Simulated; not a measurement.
Geometry optimisation: input, command and trajectory.

```yaml
crystal:
  lattice:
    - [3.1949219803, 0.0, 0.0]
    - [0.0, 3.1949219803, 0.0]
    - [0.0, 0.0, 3.1949219803]
  atoms:
    - { symbol: Hf, position: [0.0, 0.0, 0.0] }
    - { symbol: Os, position: [0.5, 0.5, 0.5] }
basis:
  ecutwfc: 420
kpoints:
  mp_grid: { grid: [14, 14, 14] }
hamiltonian:
  xc: pbesol
scf:
  occupations: { method: gaussian, width: 0.1 }
output:
  forces: true
  stress: true
  eigenvalues: true
relax:
  adjacent_minimum: "off"
  f_tol: 0.01
  max_steps: 60
  cell: { stress_tol: 0.1 }
```

```bash
dft run input.yaml --threads 1 --pin off --max-ram 2560MiB --backend cpu --events-out ev --progress --plain --runs-dir out
```

Level of theory: DFT PBEsol, scalar-relativistic, plane waves, PAW.

Of 5 frames 5 are shown, positions in Å and forces in eV/Å; the SCF threshold varies from step to step. Steps run on the plane waves of an earlier cell, with a Pulay correction in the pressure. The basis is chosen afresh for the last frame, the zero of the energies, and at times for earlier ones too; energy and pressure can step there, also at an unchanged geometry. Where two frames share a geometry here, they differ by under 2 meV/atom and 0.3 GPa. The mark taken_back stands on steps that the optimiser undid.

```xyz
2
Lattice="3.1949 0.0000 0.0000 0.0000 3.1949 0.0000 0.0000 0.0000 3.1949" Properties=species:S:1:pos:R:3:forces:R:3 pbc="T T T" step=1 free_energy_over_end_meV_per_atom=9.59 pressure_GPa=6.95
Hf    0.0000    0.0000    0.0000    0.0000    0.0000    0.0000
Os    1.5975    1.5975    1.5975    0.0000    0.0000    0.0000
2
Lattice="3.2993 0.0000 0.0000 0.0000 3.2993 0.0000 0.0000 0.0000 3.2993" Properties=species:S:1:pos:R:3:forces:R:3 pbc="T T T" step=2 free_energy_over_end_meV_per_atom=57.77 pressure_GPa=-14.34 taken_back
Hf    0.0000    0.0000    0.0000    0.0000    0.0000    0.0000
Os    1.6497    1.6497    1.6497    0.0000    0.0000    0.0000
2
Lattice="3.2276 0.0000 0.0000 0.0000 3.2276 0.0000 0.0000 0.0000 3.2276" Properties=species:S:1:pos:R:3:forces:R:3 pbc="T T T" step=3 free_energy_over_end_meV_per_atom=0.36 pressure_GPa=-0.74
Hf    0.0000    0.0000    0.0000    0.0000    0.0000    0.0000
Os    1.6138    1.6138    1.6138    0.0000    0.0000    0.0000
2
Lattice="3.2242 0.0000 0.0000 0.0000 3.2242 0.0000 0.0000 0.0000 3.2242" Properties=species:S:1:pos:R:3:forces:R:3 pbc="T T T" step=4 free_energy_over_end_meV_per_atom=0.21 pressure_GPa=0.00
Hf    0.0000    0.0000    0.0000    0.0000    0.0000    0.0000
Os    1.6121    1.6121    1.6121    0.0000    0.0000    0.0000
2
Lattice="3.2242 0.0000 0.0000 0.0000 3.2242 0.0000 0.0000 0.0000 3.2242" Properties=species:S:1:pos:R:3:forces:R:3 pbc="T T T" step=5 free_energy_over_end_meV_per_atom=0.00 pressure_GPa=-0.01
Hf    0.0000    0.0000    0.0000    0.0000    0.0000    0.0000
Os    1.6121    1.6121    1.6121    0.0000    0.0000    0.0000
```

It took 35 s on 1 thread of Arm Neoverse V1, with other jobs on the host, peak memory 0.4 GiB.

Spin–orbit coupling is left out, which can shift energies with elements as heavy as these.